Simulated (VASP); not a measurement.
Wanted: the native input for a VASP 6.6.1 run.

- Task: single point
- Functional: PBE
- Potentials or basis: VASP PAW PBE potentials, release 64 (Cu, Pt)
- Cutoff: 520 eV
- k mesh: 7 × 7 × 7
- Occupations: fermi-dirac, width 0.1 eV
- Spin: no spin polarisation
- Dipole correction: no
- Further INCAR settings: ALGO = Normal; EDIFF = 1e-07; NBANDS = 30

The structure of Cu3Pt lies in POSCAR:

```
Cu3Pt
1.0
    3.7370394536      0.0000000000      0.0000000000
    0.0000000000      3.7370394536      0.0000000000
    0.0000000000      0.0000000000      3.7100000000
Cu Pt
3 1
Direct
    0.0000000000      0.5000000000      0.5000000000
    0.5000000000      0.0000000000      0.5000000000
    0.5000000000      0.5000000000      0.0000000000
    0.0000000000      0.0000000000      0.0000000000
```

One way to write it, as run:

INCAR

```
SYSTEM = Cu3Pt
ALGO = Normal
EDIFF = 1E-7
ENCUT = 520
GGA = PE
ISIF = 2
ISMEAR = -1
LASPH = .True.
LCHARG = .True.
LELF = .True.
LREAL = .False.
LVHAR = .True.
LWAVE = .False.
NBANDS = 30
NELM = 100
PREC = Accurate
SIGMA = 0.1
```

KPOINTS

```
k-points
0
Gamma
  7 7 7
  0 0 0
```

Potentials or basis: VASP PAW PBE potentials, release 64 (Cu, Pt).

Run with:

```bash
$ cat potpaw_PBE.64/Cu/POTCAR potpaw_PBE.64/Pt/POTCAR > POTCAR
$ mpirun -np 1 vasp_std > vasp.out
```

It gave:

```yaml
Pressure: 0.4 GPa
Band_gap_on_the_k_mesh: none (metal or under the smearing width)
```

It took 87 s on 1 thread of Intel(R) Xeon(R) Platinum 8375C CPU @ 2.90GHz (Ice Lake), on a shared host, peak memory 0.19 GiB.
